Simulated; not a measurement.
## KHO: ³⁹K NMR of the central transition

Cell: a computed structure from the Materials Project (it need not be an observed phase), atoms as given.

Space group P2_1/c (No. 14); a = 5.6468, b = 3.9683, c = 7.8519 Å, β = 112.62°.

| site | Wyckoff | site symmetry | x | y | z |
| --- | --- | --- | --- | --- | --- |
| K | 4e | 1 | 0.7203 | 0.2464 | 0.4348 |
| H | 4e | 1 | 0.0664 | 0.3875 | 0.2656 |
| O | 4e | 1 | 0.2074 | 0.2289 | 0.2874 |

One atom of each set is listed.

Level of theory: DFT, PBE, plane waves and PAW, scalar-relativistic, 420 eV cutoff, Γ-centred 5×6×3 k-points, Fermi–Dirac smearing 0.02 eV.

³⁹K has I = 3/2 and Q = 60.30 mb (Pyykkö 2018); at 14.1 T its Larmor frequency is ν₀ = 28.0 MHz. Only the quadrupole interaction is simulated: positions count from each site's isotropic chemical shift, and shift anisotropy, dipolar and J coupling are left out.

Q: Simulate the second-order pattern (static powder, Gaussian broadening 1 kHz) of site K (7 O at 2.67–3.37 Å; also 6 K at 3.52–3.64 Å).

A: The calculation gives C_Q = -1.96 MHz and η = 0.44, so ν_Q = 0.980 MHz and the centre of gravity lies at -130 ppm (-3.65 kHz).

```tsv
offset (kHz)	height
-17.88	0
-16.67	16
-15.47	44
-14.26	48
-13.05	51
-11.85	54
-10.64	59
-9.44	65
-8.23	74
-7.03	95
-5.82	100
-4.61	80
-3.41	73
-2.20	70
-1.00	69
0.21	66
1.41	59
2.62	68
3.83	95
5.03	86
6.24	51
7.44	42
8.65	15
9.85	0
```

The largest force is 0.3 eV/Å, so the atoms aren't at the calculated equilibrium and relaxing them would move these values.

Run time: a run of the calculation behind this (12 atoms in its input) took 24 s of wall time on one thread of Intel Xeon Platinum 8375C (Ice Lake). The command was `dft run input.yaml --threads 1 --pin off --max-ram 2560MiB --backend cpu --events-out ev --progress --plain --runs-dir out`. The host was shared, so the time is rough. The program was a development build.
